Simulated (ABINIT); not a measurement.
# TiS2 (P-3m1) in ABINIT: further runs, part 2 of 2

ABINIT 10.8.3 (patched build). The steps go on from the part before.

### Step 4. Band structure, PBE

Contents of run.abi:

```
# Datasets: ground state, then fixed potential
ndtset 2

# Pseudopotentials
pp_dirpath "./"
pseudos "Ti.upf, S.upf"

# Structure
acell 3*1.0
rprim
     6.4477455372     0.0000000000     0.0000000000
    -3.2238727686     5.5839114323     0.0000000000
     0.0000000000     0.0000000000    10.7619902797
ntypat 2
znucl 22 16
natom 3
typat 1 2 2
xred
     0.0000000000     0.0000000000     0.0000000000
     0.6666666667     0.3333333333     0.7500000000
     0.3333333333     0.6666666667     0.2500000000

# Plane-wave basis
ecut 42.0

# Exchange and correlation
ixc 11

# Bands and occupations
occopt 3
tsmear 0.00183747

# SCF cycle
nstep 100

# Output
iomode 3
prtwf 0
prteig 0
prtebands 0
prtden1 1

# Dataset 1
kptopt1 1
ngkpt1 9 9 5
nshiftk1 1
shiftk1 0.0 0.0 0.0
nband1 16
tolvrs1 1.0e-10

# Dataset 2: bands along G-M-K-G-A-L-H-A
iscf2 -2
getden2 1
nband2 22
nbdbuf2 4
tolwfr2 1.0e-11
kptopt2 -7
ndivsm2 6
prteig2 1
prtvol2 -3
kptbounds2
     0.0000000000     0.0000000000     0.0000000000
     0.5000000000     0.0000000000     0.0000000000
     0.3333333333     0.3333333333     0.0000000000
     0.0000000000     0.0000000000     0.0000000000
     0.0000000000     0.0000000000     0.5000000000
     0.5000000000     0.0000000000     0.5000000000
     0.3333333333     0.3333333333     0.5000000000
     0.0000000000     0.0000000000     0.5000000000
```

Potentials or basis: PseudoDojo NC SR PBE v0.5 standard.

On the command line:

```
> abinit run.abi > log 2>&1
```

run.abo:

```text
.Version 10.8.3 of ABINIT
 DATASET    1 : space group P-3 m 1 (#164); Bravais hP (primitive hexag.)
================================================================================
 Values of the parameters that define the memory need for DATASET  1.
     intxc =       0    ionmov =       0      iscf =       7    lmnmax =       6
     lnmax =       6     mgfft =      64  mpssoang =       3    mqgrid =    3140
     natom =       3  nloc_mem =       1    nspden =       1   nspinor =       1
    nsppol =       1      nsym =      12    n1xccc =    2501    ntypat =       2
    occopt =       3   xclevel =       2
       mpw =        5081          nfft =      102400          nkpt =          50
================================================================================
================================================================================

 DATASET    2 : space group P-3 m 1 (#164); Bravais hP (primitive hexag.)
================================================================================
 Values of the parameters that define the memory need for DATASET  2.
     intxc =       0    ionmov =       0      iscf =      -2    lmnmax =       6
     lnmax =       6     mgfft =      64  mpssoang =       3    mqgrid =    3140
     natom =       3  nloc_mem =       1    nspden =       1   nspinor =       1
    nsppol =       1      nsym =      12    n1xccc =    2501    ntypat =       2
    occopt =       3   xclevel =       2
       mpw =        5077          nfft =      102400          nkpt =          71
================================================================================
================================================================================

--------------------------------------------------------------------------------
------------- Echo of variables that govern the present computation ------------
--------------------------------------------------------------------------------
 -outvars: echo values of preprocessed input variables --------
            acell      1.0000000000E+00  1.0000000000E+00  1.0000000000E+00 Bohr
              amu      4.78800000E+01  3.20660000E+01
             ecut      4.20000000E+01 Hartree
           getden1          0
           getden2          1
             iscf1          7
[... 880 lines left out ...]
   0.32974    0.42552    0.45505    0.55394    0.55394    0.61931
 kpt#   2, nband= 22, wtk=  1.00000, kpt=  0.0417  0.0000  0.0000 (reduced coord)
  -1.91561   -1.04224   -1.04072   -1.04066   -0.30163   -0.24045    0.00804    0.09980
   0.10158    0.19679    0.20012    0.20214    0.22481    0.22648    0.23801    0.32771
   0.32937    0.43050    0.45847    0.55209    0.55668    0.62012
 kpt#   3, nband= 22, wtk=  1.00000, kpt=  0.0833  0.0000  0.0000 (reduced coord)
  -1.91559   -1.04219   -1.04096   -1.04071   -0.29938   -0.23998    0.01084    0.09569
   0.10237    0.17978    0.19078    0.20189    0.22680    0.23490    0.24231    0.32341
   0.32847    0.44327    0.46806    0.54748    0.56465    0.62122
 kpt#   4, nband= 22, wtk=  1.00000, kpt=  0.1250  0.0000  0.0000 (reduced coord)
  -1.91556   -1.04212   -1.04133   -1.04080   -0.29572   -0.23923    0.01542    0.08981
   0.10358    0.15953    0.18120    0.19973    0.22610    0.24277    0.24758    0.32008
   0.32763    0.45925    0.48197    0.54267    0.57713    0.61384
 kpt#   5, nband= 22, wtk=  1.00000, kpt=  0.1667  0.0000  0.0000 (reduced coord)
[... 253 lines left out ...]
   0.10455    0.14253    0.15475    0.17126    0.23188    0.23999    0.27180    0.31753
   0.33117    0.47807    0.52764    0.53867    0.55040    0.58318
 kpt#  69, nband= 22, wtk=  1.00000, kpt=  0.0513  0.0513  0.5000 (reduced coord)
  -1.91559   -1.04219   -1.04099   -1.04072   -0.28533   -0.26076    0.06585    0.08292
   0.10392    0.13272    0.17340    0.18348    0.22933    0.23256    0.26575    0.32766
   0.33637    0.46114    0.51736    0.54522    0.56064    0.57626
 kpt#  70, nband= 22, wtk=  1.00000, kpt=  0.0256  0.0256  0.5000 (reduced coord)
  -1.91561   -1.04224   -1.04073   -1.04066   -0.28777   -0.26185    0.06358    0.09460
   0.10323    0.12169    0.19034    0.19394    0.22475    0.22489    0.26028    0.33686
   0.33962    0.44847    0.50908    0.55131    0.55666    0.58436
 kpt#  71, nband= 22, wtk=  1.00000, kpt=  0.0000  0.0000  0.5000 (reduced coord)
  -1.91562   -1.04226   -1.04064   -1.04064   -0.28860   -0.26222    0.06280    0.10295
   0.10295    0.11354    0.19905    0.19905    0.22071    0.22071    0.25804    0.34071
   0.34071    0.44355    0.50605    0.55378    0.55378    0.59023

== END DATASET(S) ==============================================================
================================================================================

 -outvars: echo values of variables after computation  --------
            acell      1.0000000000E+00  1.0000000000E+00  1.0000000000E+00 Bohr
           etotal1    -8.1505001344E+01
            fcart1    -0.0000000000E+00 -0.0000000000E+00 -0.0000000000E+00
                      -1.6704413706E-28 -1.9288595500E-28  2.6210137881E-03
                       1.6704413706E-28  1.9288595500E-28 -2.6210137881E-03
            rprim      6.4477455372E+00  0.0000000000E+00  0.0000000000E+00
                      -3.2238727686E+00  5.5839114323E+00  0.0000000000E+00
                       0.0000000000E+00  0.0000000000E+00  1.0761990280E+01
           strten1    -1.6431873074E-06 -1.6431872081E-06 -3.6008271839E-05
                       0.0000000000E+00  0.0000000000E+00  0.0000000000E+00
           xangst      0.0000000000E+00  0.0000000000E+00  0.0000000000E+00
                       1.7059999988E+00  9.8495955856E-01  4.2712499971E+00
                      -3.7647053503E-16  1.9699191171E+00  1.4237499990E+00
             xred      0.0000000000E+00  0.0000000000E+00  0.0000000000E+00
                       6.6666666667E-01  3.3333333333E-01  7.5000000000E-01
                       3.3333333333E-01  6.6666666667E-01  2.5000000000E-01
 Calculation completed.
```

Results:

| Property | Result |
| --- | --- |
| Free energy | -2217.8641 eV |
| Pressure | 0.4 GPa |
| Largest force | 0.135 eV/Å |
| Band gap on the k mesh | none (metal or under the smearing width) |
| Valence electrons inside the program's atomic spheres | Ti 9.43; S 3.92 |

Forces on the atoms (eV/Å):
```
Ti   0.000  0.000  0.000
S    0.000  0.000  0.135
S    0.000  0.000 -0.135
```

Levels at the corners of the path, in eV from the Fermi level:
```csv
point,band 10,band 11,band 12,band 13,band 14,band 15
Γ,-0.03,0.06,0.06,0.49,0.49,0.91
M,-2.65,-2.63,-1.59,0.21,1.52,1.92
K,-2.64,-2.64,-2.34,1.15,1.78,1.78
Γ,-0.03,0.06,0.06,0.49,0.49,0.91
A,-2.44,-0.11,-0.11,0.48,0.48,1.49
L,-2.81,-1.26,-1.26,-0.05,1.52,1.89
H,-3.03,-2.20,-2.20,1.17,1.47,1.47
A,-2.44,-0.11,-0.11,0.48,0.48,1.49
```

### Step 5. Band structure, PBE

run.abi is that of step 4.

Potentials or basis: PseudoDojo NC SR PBE v0.5 stringent.

On the command line:

```
> abinit run.abi > log 2>&1
```

Results (log left out):

```yaml
Free_energy: -2217.8641 eV
Pressure: 0.4 GPa
Largest_force: 0.135 eV/Å
Band_gap_on_the_k_mesh: none (metal or under the smearing width)
Valence_electrons_inside_the_program's_atomic_spheres: Ti 9.43; S 3.92
```

Forces on the atoms (eV/Å):
```
Ti   0.000  0.000  0.000
S    0.000  0.000  0.135
S    0.000  0.000 -0.135
```

Stress tensor (GPa, compression positive):
```
0.05 0.00 0.00
0.00 0.05 0.00
0.00 0.00 1.06
```

Levels at the corners of the path, in eV from the Fermi level:
```
point  band 8  band 9  band 10  band 11  band 12  band 13  band 14  band 15  band 16  band 17
    Γ   -2.77   -2.77    -0.03     0.06     0.06     0.49     0.49     0.91     3.44     3.44
    M   -3.71   -2.90    -2.65    -2.63    -1.59     0.21     1.52     1.92     3.68     3.82
    K   -4.09   -4.09    -2.64    -2.64    -2.34     1.15     1.78     1.78     2.97     2.97
    Γ   -2.77   -2.77    -0.03     0.06     0.06     0.49     0.49     0.91     3.44     3.44
    A   -2.73   -2.73    -2.44    -0.11    -0.11     0.48     0.48     1.49     3.74     3.74
    L   -4.48   -2.81    -2.81    -1.26    -1.26    -0.05     1.52     1.89     3.35     4.24
    H   -4.38   -3.82    -3.03    -2.20    -2.20     1.17     1.47     1.47     3.64     3.64
    A   -2.73   -2.73    -2.44    -0.11    -0.11     0.48     0.48     1.49     3.74     3.74
```

### Step 6. Band structure, PBE

Edit run.abi of step 5 so:

```diff
@@ -5,3 +5,3 @@
 pp_dirpath "./"
-pseudos "Ti.upf, S.upf"
+pseudos "Ti_ONCV_PBE-1.2.upf, S_ONCV_PBE-1.2.upf"
 
@@ -23,3 +23,3 @@
 # Plane-wave basis
-ecut 42.0
+ecut 30.0
```

Potentials or basis: SG15 NC PBE v1.2.

On the command line:

```
> abinit run.abi > log 2>&1
```

run.abo:

```text
.Version 10.8.3 of ABINIT
 DATASET    1 : space group P-3 m 1 (#164); Bravais hP (primitive hexag.)
================================================================================
 Values of the parameters that define the memory need for DATASET  1.
     intxc =       0    ionmov =       0      iscf =       7    lmnmax =       6
     lnmax =       6     mgfft =      54  mpssoang =       3    mqgrid =    3001
     natom =       3  nloc_mem =       1    nspden =       1   nspinor =       1
    nsppol =       1      nsym =      12    n1xccc =       0    ntypat =       2
    occopt =       3   xclevel =       2
       mpw =        3062          nfft =       55296          nkpt =          50
================================================================================
================================================================================

 DATASET    2 : space group P-3 m 1 (#164); Bravais hP (primitive hexag.)
================================================================================
 Values of the parameters that define the memory need for DATASET  2.
     intxc =       0    ionmov =       0      iscf =      -2    lmnmax =       6
     lnmax =       6     mgfft =      54  mpssoang =       3    mqgrid =    3001
     natom =       3  nloc_mem =       1    nspden =       1   nspinor =       1
    nsppol =       1      nsym =      12    n1xccc =       0    ntypat =       2
    occopt =       3   xclevel =       2
       mpw =        3068          nfft =       55296          nkpt =          71
================================================================================
================================================================================

--------------------------------------------------------------------------------
------------- Echo of variables that govern the present computation ------------
--------------------------------------------------------------------------------
 -outvars: echo values of preprocessed input variables --------
            acell      1.0000000000E+00  1.0000000000E+00  1.0000000000E+00 Bohr
              amu      4.78800000E+01  3.20660000E+01
             ecut      3.00000000E+01 Hartree
           getden1          0
           getden2          1
             iscf1          7
[... 879 lines left out ...]
   0.36463    0.46111    0.48890    0.59210    0.59210    0.65832
 kpt#   2, nband= 22, wtk=  1.00000, kpt=  0.0417  0.0000  0.0000 (reduced coord)
  -1.88233   -1.00820   -1.00674   -1.00668   -0.26762   -0.20633    0.04212    0.13404
   0.13581    0.23110    0.23444    0.23643    0.25936    0.26100    0.27264    0.36260
   0.36426    0.46611    0.49233    0.59017    0.59488    0.65874
 kpt#   3, nband= 22, wtk=  1.00000, kpt=  0.0833  0.0000  0.0000 (reduced coord)
  -1.88231   -1.00816   -1.00698   -1.00674   -0.26537   -0.20586    0.04492    0.12991
   0.13661    0.21408    0.22511    0.23619    0.26136    0.26941    0.27690    0.35831
   0.36338    0.47894    0.50196    0.58529    0.60292    0.66019
 kpt#   4, nband= 22, wtk=  1.00000, kpt=  0.1250  0.0000  0.0000 (reduced coord)
  -1.88227   -1.00808   -1.00736   -1.00682   -0.26170   -0.20512    0.04951    0.12401
   0.13782    0.19380    0.21552    0.23403    0.26067    0.27726    0.28216    0.35497
   0.36254    0.49502    0.51595    0.58013    0.61550    0.65280
 kpt#   5, nband= 22, wtk=  1.00000, kpt=  0.1667  0.0000  0.0000 (reduced coord)
[... 253 lines left out ...]
   0.13881    0.17680    0.18900    0.20557    0.26643    0.27449    0.30636    0.35235
   0.36605    0.51402    0.56322    0.57521    0.58674    0.62139
 kpt#  69, nband= 22, wtk=  1.00000, kpt=  0.0513  0.0513  0.5000 (reduced coord)
  -1.88230   -1.00815   -1.00702   -1.00675   -0.25137   -0.22659    0.09996    0.11712
   0.13818    0.16699    0.20769    0.21780    0.26388    0.26708    0.30033    0.36247
   0.37120    0.49691    0.55227    0.58278    0.59798    0.61315
 kpt#  70, nband= 22, wtk=  1.00000, kpt=  0.0256  0.0256  0.5000 (reduced coord)
  -1.88233   -1.00820   -1.00675   -1.00668   -0.25382   -0.22768    0.09770    0.12883
   0.13748    0.15595    0.22463    0.22824    0.25930    0.25943    0.29488    0.37167
   0.37444    0.48413    0.54385    0.58936    0.59489    0.61975
 kpt#  71, nband= 22, wtk=  1.00000, kpt=  0.0000  0.0000  0.5000 (reduced coord)
  -1.88234   -1.00822   -1.00666   -1.00666   -0.25465   -0.22805    0.09691    0.13720
   0.13720    0.14777    0.23332    0.23332    0.25529    0.25529    0.29264    0.37552
   0.37552    0.47917    0.54079    0.59201    0.59201    0.62486

== END DATASET(S) ==============================================================
================================================================================

 -outvars: echo values of variables after computation  --------
            acell      1.0000000000E+00  1.0000000000E+00  1.0000000000E+00 Bohr
           etotal1    -7.8286248022E+01
            fcart1     2.7840689510E-29 -1.1251680708E-28  1.4456028966E-19
                      -1.3920344755E-28 -2.0895978458E-28  2.2405622197E-03
                       1.1136275804E-28  3.2147659167E-28 -2.2405622197E-03
            rprim      6.4477455372E+00  0.0000000000E+00  0.0000000000E+00
                      -3.2238727686E+00  5.5839114323E+00  0.0000000000E+00
                       0.0000000000E+00  0.0000000000E+00  1.0761990280E+01
           strten1    -8.4484625068E-06 -8.4484624459E-06 -4.0722294111E-05
                       0.0000000000E+00  0.0000000000E+00  0.0000000000E+00
           xangst      0.0000000000E+00  0.0000000000E+00  0.0000000000E+00
                       1.7059999988E+00  9.8495955856E-01  4.2712499971E+00
                      -3.7647053503E-16  1.9699191171E+00  1.4237499990E+00
             xred      0.0000000000E+00  0.0000000000E+00  0.0000000000E+00
                       6.6666666667E-01  3.3333333333E-01  7.5000000000E-01
                       3.3333333333E-01  6.6666666667E-01  2.5000000000E-01
 Calculation completed.
```

Results:

```yaml
Free_energy: -2130.2773 eV
Pressure: 0.6 GPa
Largest_force: 0.115 eV/Å
Band_gap_on_the_k_mesh: none (metal or under the smearing width)
Valence_electrons_inside_the_program's_atomic_spheres: Ti 9.42; S 3.91
```

Forces in eV/Å, atoms in the order of the input:
```
Ti   0.000  0.000  0.000
S    0.000  0.000  0.115
S    0.000  0.000 -0.115
```

Stress tensor (GPa, compression positive):
```
0.25 0.00 0.00
0.00 0.25 0.00
0.00 0.00 1.20
```

Levels at the corners of the path, in eV from the Fermi level:
```
point  band 9  band 10  band 11  band 12  band 13  band 14  band 15  band 16
    Γ   -2.78    -0.04     0.06     0.06     0.50     0.50     0.91     3.46
    M   -2.91    -2.65    -2.63    -1.60     0.22     1.52     1.93     3.70
    K   -4.10    -2.65    -2.65    -2.35     1.16     1.78     1.78     2.98
    Γ   -2.78    -0.04     0.06     0.06     0.50     0.50     0.91     3.46
    A   -2.73    -2.44    -0.12    -0.12     0.48     0.48     1.50     3.75
    L   -2.82    -2.81    -1.27    -1.27    -0.05     1.52     1.89     3.37
    H   -3.83    -3.03    -2.20    -2.20     1.18     1.47     1.47     3.65
    A   -2.73    -2.44    -0.12    -0.12     0.48     0.48     1.50     3.75
```

### Step 7. The runs side by side

```tsv
potentials or basis	cutoff (eV)	gap on the mesh (eV)	pressure (GPa)	largest force (eV/Å)
PseudoDojo NC SR PBE v0.4.1 standard	1143	none	0.4	0.14
PseudoDojo NC SR PBE v0.4 stringent	1143	none	0.4	0.13
PseudoDojo NC SR PBE v0.5 standard	1143	none	0.4	0.13
PseudoDojo NC SR PBE v0.5 stringent	1143	none	0.4	0.13
SG15 NC PBE v1.2	816	none	0.6	0.12
```

Alike in all rows: task band structure; level PBE; no spin polarisation; cell as given; k mesh 9 × 9 × 5; smearing fermi-dirac 0.05 eV.

Total energies depend on the potentials used, so only differences within one code and one set of settings carry meaning.
